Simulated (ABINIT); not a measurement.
TiMo, 2 atoms in the cell. It takes space group Cmmm (No. 65, orthorhombic). The conventional cell has a = 3.187 Å, b = 4.721 Å, c = 4.251 Å, α = 90.00°, β = 90.00°, γ = 90.00°. Around Mo (site symmetry mmm) lie 4 Ti at 2.66 Å and 4 Mo at 2.85 Å. Ti (site symmetry mmm) is surrounded by 4 Mo at 2.66 Å and 4 Ti at 2.85 Å. The cell comes from a database or a generator and needn't be the stable form of this composition.

| Property | Result |
| --- | --- |
| Program | ABINIT 10.8.3 (patched build) |
| Task | relaxation of cell and atoms |
| Functional | r2SCAN |
| Potentials or basis | JTH PAW PBE v2.0 |
| Cutoff | 490 eV |
| k mesh | 7 × 7 × 4 |
| Occupations | fermi-dirac, width 0.05 eV |
| Spin | no spin polarisation |
| Cell freedom (optcell) | 2 |
| Cutoff smearing ecutsm (Ha) | 0.5 |
| Optimiser (ionmov) | 2 |
| Force stop (Ha/bohr) | 0.0002 |
| Fine-grid cutoff | 979.61 eV |

Potentials or basis: JTH PAW PBE v2.0.

Command:

```sh
$ abinit run.abi > log 2>&1
```

Hardware: 1 thread of Arm Neoverse V1 (shared host).

**Question.** Estimate the wall time of this run.

**Answer.** Wall time 11 min on 1 thread of Arm Neoverse V1 (shared host), peak memory 0.14 GiB. Counts: scf iterations 76, mpi ranks 1, k points 48, bands 17, plane waves 1006, ion steps 10.
